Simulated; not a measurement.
# Sb (R-3m): notebook, part 2 of 2

The steps go on from the part before.

## (3) Single point, PBE, 28.39 Å³/atom (volume scaled by 0.94)

Contents of input.yaml:

```yaml
crystal:
  lattice:
    - [2.1102243954, 1.2183386227, 3.6812845966]
    - [-2.1102243954, 1.2183386227, 3.6812845966]
    - [0.0, -2.4366772455, 3.6812845966]
  atoms:
    - { symbol: Sb, position: [0.76651, 0.76651, 0.76651] }
    - { symbol: Sb, position: [0.23349, 0.23349, 0.23349] }
hamiltonian:
  xc: pbe
  pseudopotentials: { kind: nc, accuracy: standard }
kpoints:
  mp_grid: { grid: [8, 8, 8] }
scf:
  occupations: { method: fermi_dirac, width: 0.05 }
output:
  forces: true
  stress: true
  eigenvalues: true
```

Potentials or basis: PseudoDojo standard (PBE files).

The run is started by

```sh
$ dft run input.yaml --threads 2 --pin off --max-ram 5120MiB --backend cpu --events-out ev --progress --plain --runs-dir out
```

What it wrote:

```text
Warning: RAYON_NUM_THREADS=2 ignored (pool sized by the plan → 2); use --threads N
Engine: dft, x86_64-unknown-linux-gnu
Pseudopotentials: kind: nc
Pseudopotential: Sb, nc, valence charge 15, recommended cutoff 1088.45545 eV (normal), Sb.nc.paw (PseudoDojo's, or run here from an input of PseudoDojo's; its table is named by hamiltonian.pseudopotentials.accuracy)
Functional definition: PBE
  parameter kappa = 0.804
  parameter beta = 0.06672455060314922
  exchange = pbe_x(kappa = kappa, mu = beta*pi^2/3)
  correlation = pbe_c(beta = beta)
Crystal: 2 atoms, lattice volume = 56.787 Å³
Basis set: ecut = 1088.45545 eV, 4621 PW (Γ), exchange–correlation on 96×96×96 points (8 copies of the dense FFT grid, shifted against one another)
Bands: 19, of which v1, the nominal top of the filled ones, is band 15 counted from 1 (14 counted from 0)
Symmetry: 12 space group operations
Space group: R-3m (ITA 166), of the structure as read, at distance tolerance 3.8e-5 Å
k-points: 65 of 512
Non-local potential: Sb, projectors of the file, l = 0: 2, l = 1: 2, l = 2: 2, l = 3: 2
Initial density: superposition of atomic densities (chi_scale 0.1, normalization cell)
Initial wavefunctions: pseudopotential atomic-orbital guess
Functional: x = pbe(κ = 0.804, μ = 0.2195149727645171), c = pbe(β = 0.06672455060314922)
SCF iter   1: F=—  HF=-4948.688170 eV  |F-HF|=—  |Δ(HF+E_count)|=         —  Δρ=1.62e-2  dr2=1.16e-1  ethr=3.10e-3  ⟨swp⟩=5.9  Hψ=6258  notcnv=0
preconditioner: auto → Kerker (q_TF=auto, 2.453 Å⁻¹)  [metal: Δε(μ)=0.007 eV  Ē_g=8.994 eV  σ=0.050 eV  W_gap=0.03  n_scr=14 (ndim 8)  ℏωp=15.6 eV  f_vac=0.000  D(μ)=0.37/eV (n_scr^D=0)]
SCF iter   2: F=—  HF=-4948.685377 eV  |F-HF|=—  |Δ(HF+E_count)|=   2.79e-3  Δρ=1.05e-2  dr2=5.06e-2  ethr=3.85e-4  ⟨swp⟩=1.7  Hψ=1838  notcnv=0
SCF iter   3: F=—  HF=-4948.685293 eV  |F-HF|=—  |Δ(HF+E_count)|=   8.31e-5  Δρ=1.67e-3  dr2=1.86e-3  ethr=1.69e-4  ⟨swp⟩=3.0  Hψ=2308  notcnv=0
SCF iter   4: F=—  HF=-4948.685514 eV  |F-HF|=—  |Δ(HF+E_count)|=   2.21e-4  Δρ=6.77e-4  dr2=3.89e-4  ethr=6.20e-6  ⟨swp⟩=3.0  Hψ=2223  notcnv=0
SCF iter   5: F=—  HF=-4948.685688 eV  |F-HF|=—  |Δ(HF+E_count)|=   1.74e-4  Δρ=2.05e-4  dr2=3.55e-5  ethr=1.30e-6  ⟨swp⟩=2.0  Hψ=1564  notcnv=0
SCF iter   6: F=—  HF=-4948.685680 eV  |F-HF|=—  |Δ(HF+E_count)|=   7.68e-6  Δρ=4.41e-5  dr2=5.61e-7  ethr=1.18e-7  ⟨swp⟩=2.0  Hψ=1571  notcnv=0
SCF iter   7: F=-4948.685680 eV  HF=-4948.685680 eV  |F-HF|=3.17e-8  |Δ(HF+E_count)|=   4.08e-7  Δρ=1.41e-5  dr2=8.55e-8  ethr=3.33e-10  ⟨swp⟩=7.5  Hψ=6242  notcnv=0
SCF 1 converged in 7 iterations: F = -4948.685680 eV  dr2 = 8.55e-8
SCF converged after 7 iterations
Free energy (F): -4948.685680 eV
Harris-Foulkes:  -4948.685680 eV  (|F-HF|=3.17e-8)
Internal energy: -4948.682676 eV  (E = F + TS)
E sigma→0 (E₀):  -4948.684178 eV
Entropy (-TS):   -0.003005 eV (-1.502 meV/atom)
Fermi energy:    11.640259 eV
--- Per-component energies (eV) ---
  E_band       = -300.035469
  E_kinetic    = 2903.744349
  E_local      = -2179.208696  (includes V_loc(G=0)·N_el)
  E_nonlocal   = -2615.211709
  E_hartree    = 1174.228356
  E_xc         = -1236.204278
  E_vxc        = -757.823392  (∫ρ·V_xc dr)
  E_ewald      = -2996.030697
  E_smearing   = -0.003005  (= −TS)
  E_closure    = -0.000000  (closes the sum)
  Σ components = -4948.685680   (vs F -4948.685680, Δ=0.00e0)
--- Forces (eV/Å), atoms counted from 1 ---
  atom   1  Sb     0.00000000     0.00000000    -0.52528361
  atom   2  Sb     0.00000000    -0.00000000     0.52528361
  max |Σ_I F_I| component: 2.78e-17 eV/Å
--- Stress (GPa, compression-positive) ---
        7.511985       0.000000       0.000000
        0.000000       7.511985       0.000000
        0.000000       0.000000       6.092742
  P = ⅓ Tr σ = 7.0389 GPa (70.389 kbar)
--- Band table (eV; the first three rows and the last of 65) ---
  k-point 0: bands = ["-18.0869", "-18.0869", "-17.9810", "-17.9810", "-17.9551", "-17.8411", "-17.8411", "-17.8372", "-17.7435", "-17.7435", "-1.7016", "7.0461", "9.2975", "9.6113", "9.6113", "13.6449", "14.3285", "14.3285", "16.6283"]
  k-point 1: bands = ["-18.0793", "-18.0761", "-17.9773", "-17.9747", "-17.9502", "-17.8462", "-17.8452", "-17.8414", "-17.7546", "-17.7516", "-1.5176", "6.1488", "9.3418", "9.5654", "9.9913", "13.5608", "13.8825", "13.9006", "16.0294"]
  k-point 2: bands = ["-18.0590", "-18.0456", "-17.9684", "-17.9571", "-17.9357", "-17.8621", "-17.8605", "-17.8485", "-17.7843", "-17.7731", "-0.9703", "4.4872", "9.3646", "9.4849", "10.4947", "12.8351", "12.9376", "12.9946", "16.4338"]
  k-point 64: bands = ["-18.0267", "-18.0267", "-17.9580", "-17.9580", "-17.9297", "-17.8602", "-17.8581", "-17.8581", "-17.8094", "-17.8094", "-0.0378", "2.2503", "10.1179", "10.1179", "11.1602", "11.5877", "11.5877", "12.7755", "18.6991"]
```

Run time: 3.7 s. Hardware: 2 threads of Intel Xeon Platinum 8488C (Sapphire Rapids), shared host; peak memory 0.56 GiB.

Results:

```yaml
Free_energy: -4948.6857 eV
Pressure: 7.0 GPa
Largest_force: 0.525 eV/Å
Band_gap_on_the_k_mesh: none (metal or under the smearing width)
```

## (4) Single point, PBE, 29.00 Å³/atom (volume scaled by 0.96)

Edit input.yaml of step 3 so:

```diff
@@ -2,5 +2,5 @@
   lattice:
-    - [2.1102243954, 1.2183386227, 3.6812845966]
-    - [-2.1102243954, 1.2183386227, 3.6812845966]
-    - [0.0, -2.4366772455, 3.6812845966]
+    - [2.1250856202, 1.2269187549, 3.7072099901]
+    - [-2.1250856202, 1.2269187549, 3.7072099901]
+    - [0.0, -2.4538375098, 3.7072099901]
   atoms:
@@ -19 +19,5 @@
   eigenvalues: true
+  write_density: true
+  write_potential: true
+  elf: true
+  volumetric_format: npy
```

The run is started by

```sh
$ dft run input.yaml --threads 2 --pin off --max-ram 5120MiB --backend cpu --events-out ev --progress --plain --runs-dir out
```

Run time: 5.3 s. Hardware: 2 threads of Intel Xeon Platinum 8488C (Sapphire Rapids), shared host; peak memory 0.57 GiB.

Results (log left out):

```
Free energy            : -4948.7325 eV
Pressure               : 5.4 GPa
Largest force          : 0.398 eV/Å
Band gap on the k mesh : none (metal or under the smearing width)
```

## (5) Single point, PBE, 29.60 Å³/atom (volume scaled by 0.98)

Contents of input.yaml:

```yaml
crystal:
  lattice:
    - [2.1397418462, 1.2353805309, 3.7327777635]
    - [-2.1397418462, 1.2353805309, 3.7327777635]
    - [0.0, -2.4707610619, 3.7327777635]
  atoms:
    - { symbol: Sb, position: [0.76651, 0.76651, 0.76651] }
    - { symbol: Sb, position: [0.23349, 0.23349, 0.23349] }
hamiltonian:
  xc: pbe
  pseudopotentials: { kind: nc, accuracy: standard }
kpoints:
  mp_grid: { grid: [8, 8, 8] }
scf:
  occupations: { method: fermi_dirac, width: 0.05 }
output:
  forces: true
  stress: true
  eigenvalues: true
```

The run is started by

```sh
$ dft run input.yaml --threads 2 --pin off --max-ram 5120MiB --backend cpu --events-out ev --progress --plain --runs-dir out
```

Run time: 4.1 s. Hardware: 2 threads of Intel Xeon Platinum 8488C (Sapphire Rapids), shared host; peak memory 0.58 GiB.

The run converged. Its results:

```yaml
Free_energy: -4948.7677 eV
Pressure: 3.9 GPa
Largest_force: 0.279 eV/Å
Band_gap_on_the_k_mesh: none (metal or under the smearing width)
```

## (6) Single point, PBE, 30.21 Å³/atom

Edit input.yaml of step 5 so:

```diff
@@ -2,5 +2,5 @@
   lattice:
-    - [2.1397418462, 1.2353805309, 3.7327777635]
-    - [-2.1397418462, 1.2353805309, 3.7327777635]
-    - [0.0, -2.4707610619, 3.7327777635]
+    - [2.1542, 1.2437279499, 3.758]
+    - [-2.1542, 1.2437279499, 3.758]
+    - [0.0, -2.4874558998, 3.758]
   atoms:
@@ -19 +19,5 @@
   eigenvalues: true
+  write_density: true
+  write_potential: true
+  elf: true
+  volumetric_format: npy
```

Potentials or basis: PseudoDojo standard (PBE files).

The run is started by

```sh
$ dft run input.yaml --threads 2 --pin off --max-ram 5120MiB --backend cpu --events-out ev --progress --plain --runs-dir out
```

Wall time 6.2 s (2 threads of Intel Xeon Platinum 8488C (Sapphire Rapids), shared host); peak memory 0.59 GiB.

It converged, with:

| Item | Value |
| --- | --- |
| Free energy | -4948.7925 eV |
| Pressure | 2.6 GPa |
| Largest force | 0.167 eV/Å |
| Band gap on the k mesh | none (metal or under the smearing width) |

## (7) Single point, PBE, 30.81 Å³/atom (volume scaled by 1.02)

Edit input.yaml of step 6 so:

```diff
@@ -2,5 +2,5 @@
   lattice:
-    - [2.1542, 1.2437279499, 3.758]
-    - [-2.1542, 1.2437279499, 3.758]
-    - [0.0, -2.4874558998, 3.758]
+    - [2.1684666409, 1.2519647989, 3.7828881425]
+    - [-2.1684666409, 1.2519647989, 3.7828881425]
+    - [0.0, -2.5039295978, 3.7828881425]
   atoms:
@@ -19,5 +19 @@
   eigenvalues: true
-  write_density: true
-  write_potential: true
-  elf: true
-  volumetric_format: npy
```

The run is started by

```sh
$ dft run input.yaml --threads 2 --pin off --max-ram 5120MiB --backend cpu --events-out ev --progress --plain --runs-dir out
```

Run time: 5 s. Hardware: 2 threads of Intel Xeon Platinum 8488C (Sapphire Rapids), shared host; peak memory 0.59 GiB.

The run converged. Its results:

```yaml
Free_energy: -4948.8079 eV
Pressure: 1.5 GPa
Largest_force: 0.064 eV/Å
Band_gap_on_the_k_mesh: none (metal or under the smearing width)
```

## (8) Single point, PBE, 31.41 Å³/atom (volume scaled by 1.04)

Edit input.yaml of step 7 so:

```diff
@@ -2,5 +2,5 @@
   lattice:
-    - [2.1684666409, 1.2519647989, 3.7828881425]
-    - [-2.1684666409, 1.2519647989, 3.7828881425]
-    - [0.0, -2.5039295978, 3.7828881425]
+    - [2.1825479877, 1.2600946682, 3.8074530396]
+    - [-2.1825479877, 1.2600946682, 3.8074530396]
+    - [0.0, -2.5201893365, 3.8074530396]
   atoms:
```

The run is started by

```sh
$ dft run input.yaml --threads 2 --pin off --max-ram 5120MiB --backend cpu --events-out ev --progress --plain --runs-dir out
```

Run time: 4.9 s. Hardware: 2 threads of Intel Xeon Platinum 8488C (Sapphire Rapids), shared host; peak memory 0.6 GiB.

The run converged. Its results:

| Item | Value |
| --- | --- |
| Free energy | -4948.8150 eV |
| Pressure | 0.4 GPa |
| Largest force | 0.033 eV/Å |
| Band gap on the k mesh | none (metal or under the smearing width) |

## (9) Single point, PBE, 32.02 Å³/atom (volume scaled by 1.06)

Edit input.yaml of step 8 so:

```diff
@@ -2,5 +2,5 @@
   lattice:
-    - [2.1825479877, 1.2600946682, 3.8074530396]
-    - [-2.1825479877, 1.2600946682, 3.8074530396]
-    - [0.0, -2.5201893365, 3.8074530396]
+    - [2.1964499421, 1.2681209653, 3.8317049867]
+    - [-2.1964499421, 1.2681209653, 3.8317049867]
+    - [0.0, -2.5362419306, 3.8317049867]
   atoms:
@@ -19 +19,5 @@
   eigenvalues: true
+  write_density: true
+  write_potential: true
+  elf: true
+  volumetric_format: npy
```

Potentials or basis: PseudoDojo standard (PBE files).

The run is started by

```sh
$ dft run input.yaml --threads 2 --pin off --max-ram 5120MiB --backend cpu --events-out ev --progress --plain --runs-dir out
```

Run time: 6.1 s. Hardware: 2 threads of Intel Xeon Platinum 8488C (Sapphire Rapids), shared host; peak memory 0.61 GiB.

Results (log left out):

| Quantity | Value |
| --- | --- |
| Free energy | -4948.8144 eV |
| Pressure | -0.5 GPa |
| Largest force | 0.122 eV/Å |
| Band gap on the k mesh | none (metal or under the smearing width) |

## (10) Equation of state, PBE

Potentials or basis: PseudoDojo standard.

No new run: the results of the series are fitted here.

What came out:

| Quantity | Value |
| --- | --- |
| Equilibrium volume | 31.67 Å³/atom |
| Bulk modulus at fixed shape and positions | 50 GPa |
| Pressure derivative of the bulk modulus | 4.6 |

Energy against volume, from the lowest point:
| volume (Å³/atom) | energy (meV/atom) |
| --- | --- |
| 28.393 | 64.64 |
| 28.998 | 41.22 |
| 29.602 | 23.63 |
| 30.206 | 11.24 |
| 30.810 | 3.52 |
| 31.414 | 0.00 |
| 32.018 | 0.26 |

Caveat: the cell was scaled at fixed shape and fractional positions, which overstates the stiffness of a crystal with free parameters, most of all of layers and chains.
